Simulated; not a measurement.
NiO2:

```
Ni O
1.0
     1.40213    0.80952    6.97429
    -1.40213    0.80952    6.97429
     0.00000   -1.61904    6.97429
Ni O
1 2
Direct
  0.00000 0.00000 0.00000
  0.37879 0.37879 0.37879
  0.62121 0.62121 0.62121
```

The cell comes from a database or a generator and needn't be the stable form of this composition.

Base run:

- Program: an electronic-structure code
- Functional: PBEsol
- Potentials or basis: all-electron LAPW, scalar-relativistic
- Cutoff: 439 eV (chosen from the basis error)
- Basis error allowed: 0.002 eV/atom
- k mesh: 11 × 11 × 11
- Occupations: fermi-dirac, width 0.05 eV
- Spin: collinear spin, ferromagnetic start
- Starting moments: [1.0, 0.0, 0.0] μB
- Hubbard terms: Ni d U = 8 eV

Its results: band gap on the k mesh 0.77 eV, indirect (least direct gap 0.90 eV); pressure 1.9 GPa; net moment 0.00 μB per cell; largest force 0.145 eV/Å.

Task: The run is repeated on the same cell with these changes: hubbard terms from Ni d U = 8 eV to Ni d U = 4 eV. What comes out?

Result: Band gap on the k mesh 1.83 eV, indirect (least direct gap 1.94 eV); pressure -3.4 GPa; net moment 0.00 μB per cell; largest force 0.362 eV/Å.

Caveats: the magnetic state may not be the lowest; U is the effective U less J, on atomic orbitals that reach past the spheres; an odd mesh through Γ misses points on the zone boundary, where band edges often lie; the starting moments weren't kept.

Cost: of two timed runs behind this (inputs of 3 atoms), the shorter took 58 s of wall time and the longer 94 s, on 4 threads of Arm Neoverse V2. Launch command: `dft run input.yaml --threads 4 --pin off --max-ram 12288MiB --backend cpu --events-out ev --progress --plain --runs-dir out`. The hosts were shared, so the times are rough. The program was a development build.
